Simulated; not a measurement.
Computed with an electronic-structure code, DFT PBEsol, scalar-relativistic, plane waves, PAW.

Cutoff 420 eV; k points 8×8×8 on the computed 7-atom cell (Γ-centred); Gaussian smearing, width 0.10 eV; collinear spin from starting moments 1.06 0 0 0 0 0 0 μB.

Structure with the computed forces (eV/Å) in the last three columns:

```xyz
7
Lattice="-3.0448 3.0448 3.0448 3.0448 -3.0448 3.0448 3.0448 3.0448 -3.0448" Properties=species:S:1:pos:R:3:forces:R:3 pbc="T T T" pressure_GPa=-0.82
Ru    0.0000    0.0000    0.0000    0.0000    0.0000    0.0000
F     1.8383    0.0000    0.0000   -0.5970    0.0000    0.0000
F     4.2513    0.0000    0.0000    0.5970    0.0000    0.0000
F     0.0000    1.8383    0.0000    0.0000   -0.5970    0.0000
F     0.0000    4.2513    0.0000    0.0000    0.5970    0.0000
F     0.0000    0.0000    1.8383    0.0000    0.0000   -0.5970
F     0.0000    0.0000    4.2513    0.0000    0.0000    0.5970
```

Stress tensor (GPa, compression positive):

```
-0.82  0.00  0.00
 0.00 -0.82  0.00
 0.00  0.00 -0.82
```

The cell holds molecules, and where no dispersion correction was added their binding is poorly described.

Run time: the PBEsol single point behind this (7 atoms in its input) took 14 s of wall time on one thread (processor not recorded). The command was `dft run input.yaml --threads 1 --pin off --max-ram 2560MiB --backend cpu --events-out ev --progress --plain --runs-dir out`. The program was a development build.
